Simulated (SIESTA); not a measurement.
Crystal: BaLiF3.

```
CELL_PARAMETERS angstrom
3.98858 0.00000 0.00000
0.00000 3.98858 0.00000
0.00000 0.00000 3.98858
ATOMIC_POSITIONS crystal
Ba 0.00000 0.00000 0.00000
F 0.50000 0.00000 0.50000
F 0.50000 0.50000 0.00000
F 0.00000 0.50000 0.50000
Li 0.50000 0.50000 0.50000
```

The cell comes from a database or a generator and needn't be the stable form of this composition.

Base run:

| Quantity | Value |
| --- | --- |
| Program | SIESTA 5.4.2 |
| Functional | PBEsol |
| Potentials or basis | PseudoDojo 0.4 standard (PBEsol files) |
| Basis | DZP (energy shift 0.003 Ry; two zetas on semicore shells; d shell added on Ba) |
| Grid cutoff | 800 Ry |
| Energy shift | 0.003 Ry |
| k mesh | 7 × 7 × 7 |
| Occupations | fermi-dirac, width 0.05 eV |
| Spin | no spin polarisation |

Its results: band gap on the k mesh 6.50 eV, direct; pressure -1.7 GPa.

**Question.** The run is repeated on the same cell with these changes: functional from PBEsol to LDA; potentials or basis from PseudoDojo 0.4 standard (PBEsol files) to PseudoDojo 0.4 standard (LDA files). What comes out?

**Answer.** Band gap on the k mesh 6.48 eV, direct; pressure -6.1 GPa.

Caveats: this set's barium file shifts pressures by up to 1 GPa against other sets; spin-orbit coupling is left out, which moves the levels of the heavy elements; the basis of atomic orbitals isn't converged, which shifts pressures, moduli and gaps.

Wall times with 5 atoms in the input: LDA band structure, 74 s; PBEsol band structure, 75 s. They ran on one thread of Arm Neoverse V2. Launch command: `siesta < BaLiF3.fdf > BaLiF3.out 2>&1`. Each time covers all that its run computed. The hosts were shared with other jobs.
